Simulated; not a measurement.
A plane-wave DFT run (scalar-relativistic PAW potentials unless the input names others): input and command.

```yaml
crystal:
  lattice:
    - [2.9557314153, 0.0, 0.0]
    - [0.0, 2.9942658391, 0.0]
    - [0.0, 0.0, 2.9942658391]
  atoms:
    - { symbol: Ti, position: [0.0, 0.0, 0.0] }
    - { symbol: Co, position: [0.5, 0.5, 0.5], spin: 1.09 }
basis:
  ecutwfc: 420
kpoints:
  mp_grid: { grid: [18, 18, 18] }
hamiltonian:
  xc: pbe
scf:
  occupations: { method: gaussian, width: 0.1 }
  mixing: { algorithm: anderson, beta: 1.5, ndim: 1, preconditioner: none }
  max_iter: 75
output:
  forces: true
  eigenvalues: true
  stress: true
magnetization:
  spin_polarized: true
```

```bash
dft run input.yaml --threads 1 --pin off --max-ram 2560MiB --backend cpu --events-out ev --progress --plain --runs-dir out
```

Task: Will this input run?

Result: The program refuses it, because of mixing far too strong (scf.mixing: not typed → {"algorithm": "anderson", "beta": 1.5, "ndim": 1, "preconditioner": "none"}). Without that key it is accepted.

Abridged log:
```
Error: invalid value for `scf.mixing.beta`: must be finite and in (0, 1]; got 1.5
```